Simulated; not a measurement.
**²³Na NMR of the central transition in NaTaO3**

Cell: a Materials Project structure (computed, not necessarily an observed phase), taken as it stands.

Space group Fd-3m:1 (No. 227); a = 10.4976 Å.

| site | Wyckoff | site symmetry | x | y | z |
| --- | --- | --- | --- | --- | --- |
| Na | 16c | .-3m | 0.6250 | 0.3750 | 0.8750 |
| Ta | 16d | .-3m | 0.1250 | 0.1250 | 0.6250 |
| O | 48f | 2.mm | 0.1949 | 0.5000 | 0.0000 |

One atom of each set is listed; the run and its k-mesh use a cell of 20 atoms with edges of 7.42, 7.42, 7.42 Å.

Level of theory: DFT, PBE, plane waves and PAW, with spin–orbit coupling, 420 eV cutoff, Γ-centred 4×4×4 k-points, Fermi–Dirac smearing 0.02 eV.

²³Na has I = 3/2 and Q = 104.0 mb (Pyykkö 2018); at 11.7 T its Larmor frequency is ν₀ = 131.8 MHz. Only the quadrupole interaction is simulated: positions count from each site's isotropic chemical shift, and J coupling is left out, as are shift anisotropy and dipolar coupling, which fast spinning averages.

Problem. Simulate the second-order pattern (fast magic-angle spinning, Gaussian broadening 0.4 kHz) of site Na (6 O at 2.65 Å).

Solution. The calculation gives C_Q = 5.77 MHz and η = 0.00, so ν_Q = 2.88 MHz and the centre of gravity lies at -47.9 ppm (-6.31 kHz).

offset (kHz), height and a bar:
```
   -16.41          0 
   -15.92          1 
   -15.44          4 #
   -14.96          4 #
   -14.47          4 #
   -13.99          5 #
   -13.51          5 #
   -13.03          5 #
   -12.54          5 #
   -12.06          5 ##
   -11.58          5 ##
   -11.09          5 ##
   -10.61          6 ##
   -10.13         26 ########
    -9.64         77 #######################
    -9.16         49 ###############
    -8.68         39 ############
    -8.19         35 ##########
    -7.71         33 ##########
    -7.23         32 #########
    -6.74         31 #########
    -6.26         31 #########
    -5.78         31 #########
    -5.29         32 ##########
    -4.81         34 ##########
    -4.33         36 ###########
    -3.85         40 ############
    -3.36         47 ##############
    -2.88         64 ###################
    -2.40        100 ##############################
    -1.91         16 #####
    -1.43          0
```

An axis of threefold or higher order runs through Na, so V_zz lies along it and η is zero.

Time and hardware: a run of the calculation behind this (20 atoms in its input) needed 3.7 min on one thread of Arm Neoverse V2. The command was `dft run input.yaml --threads 1 --pin off --max-ram 2560MiB --backend cpu --events-out ev --progress --plain --runs-dir out`. The host was shared with other jobs. The program was a development build.
